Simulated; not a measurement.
Runs of the program on CSO. Symmetry: R3m, No. 160, trigonal system. Conventional cell: a = 6.588 Å, b = 6.588 Å, c = 6.071 Å, α = 90.00°, β = 90.00°, γ = 120.00°. S (site symmetry 3m) is surrounded by 1 C at 1.56 Å. O (site symmetry 3m) has 1 C at 1.18 Å as nearest neighbours. C (site symmetry 3m) is surrounded by 1 O at 1.18 Å. The cell comes from a database or a generator and needn't be the stable form of this composition.

| task | level | potentials or basis | cutoff (eV) | smearing | basis error allowed | gap on the mesh (eV) | pressure (GPa) | V0 of scaled cells (Å³/atom) | B0 (GPa) | largest force (eV/Å) |
| --- | --- | --- | --- | --- | --- | --- | --- | --- | --- | --- |
| equation of state | PBEsol | all-electron LAPW, scalar-relativistic | - | fermi-dirac 0.05 eV | 0.002 eV/atom | - | - | (b) | (c) | - |
| equation of state | LDA | all-electron LAPW, scalar-relativistic | - | fermi-dirac 0.05 eV | 0.002 eV/atom | - | - | 24.45 | 68 | - |
| band structure | PBEsol | all-electron LAPW, scalar-relativistic | 788 | fermi-dirac 0.05 eV | 0.002 eV/atom | 4.91 | -0.7 | - | - | 0.99 |
| density of states | PBEsol | all-electron LAPW, non-relativistic | 858 | fermi-dirac 0.1 eV | 0.001 eV/atom | 4.91 | -0.7 | - | - | 0.98 |
| band structure | LDA | all-electron LAPW, scalar-relativistic | 791 | fermi-dirac 0.05 eV | 0.002 eV/atom | 4.78 | -2.3 | - | - | (a) |
| band structure | PBEsol | all-electron PAW datasets made for the crystal | 940 | fermi-dirac 0.05 eV | - | 4.91 | -0.7 | - | - | 0.99 |
| band structure | PBEsol | all-electron LAPW, non-relativistic | 788 | fermi-dirac 0.05 eV | 0.002 eV/atom | 4.91 | -0.7 | - | - | 0.99 |

Alike in all rows: no spin polarisation; cell as given; k mesh 7 × 7 × 7.

Q: Fill in the values left out.

A: (a) 1.36; (b) 25.08; (c) 65.

Caveats: the cell was scaled at fixed shape and fractional positions, which overstates the stiffness of a crystal with free parameters, most of all of layers and chains (some runs); an odd mesh through Γ misses points on the zone boundary, where band edges often lie (some runs); forces of over 1 eV/Å show positions far from the minimum, so gaps and moduli don't describe the material at rest (some runs).

Not every run made on this cell is shown here.

Time and hardware: 7 timed runs behind this (inputs of 3 atoms) took 60 s to 9.4 min of wall time each (median 3 min), on 2 threads of various AMD EPYC and Intel Xeon processors. For example: LDA band structure, 77 s; PBEsol band structure (3 runs), 2.7 to 3.4 min each; PBEsol equation of state, 8.1 min; LDA equation of state, 9.4 min. Each time covers all that its run computed. The hosts were shared with other jobs. The program was a development build.
